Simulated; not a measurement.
# What moves the pressure of ZnPt?

```
CELL_PARAMETERS angstrom
2.85086 0.00000 0.00000
0.00000 2.85086 0.00000
0.00000 0.00000 3.49456
ATOMIC_POSITIONS crystal
Zn 0.50000 0.50000 0.50000
Pt 0.00000 0.00000 0.00000
```

Atoms are numbered in the order listed.

The cell is the one relaxed in the Materials Project (mp-894), not relaxed further here; entries there can be hypothetical.

Method: DFT, r2SCAN, all-electron LAPW, scalar-relativistic.

Numerical set-up: a Γ-centred 12×12×9 k mesh, Fermi–Dirac smearing of 0.05 eV, basis error target 0.5 meV/atom, no spin polarisation.

Spin–orbit coupling is off unless a change turns it on.

In this reference run the pressure is -0.7 GPa (positive in compression). Each change below is made alone, on the same k mesh, with fractional coordinates held unless an atom is moved; x, y and z are the Cartesian axes.

Task: Order the changes by the shift of the pressure, most negative first.
A. z strained by -4 % at fixed volume
B. volume scaled by 0.98
C. atom 2 (Pt) moved by (0.0000, 0.0000, 0.0300) Å
D. volume scaled by 1.02

Result: D (-3.7 GPa), A (-0.4 GPa), C (+0.1 GPa), B (+4.1 GPa).

Cost: 5 timed runs behind this (inputs of 2 atoms) needed 31 to 98 s of wall time each (median 66 s), on one thread of Arm Neoverse V1 (where recorded). Some hosts were shared, so the times are rough. The program was a development build.
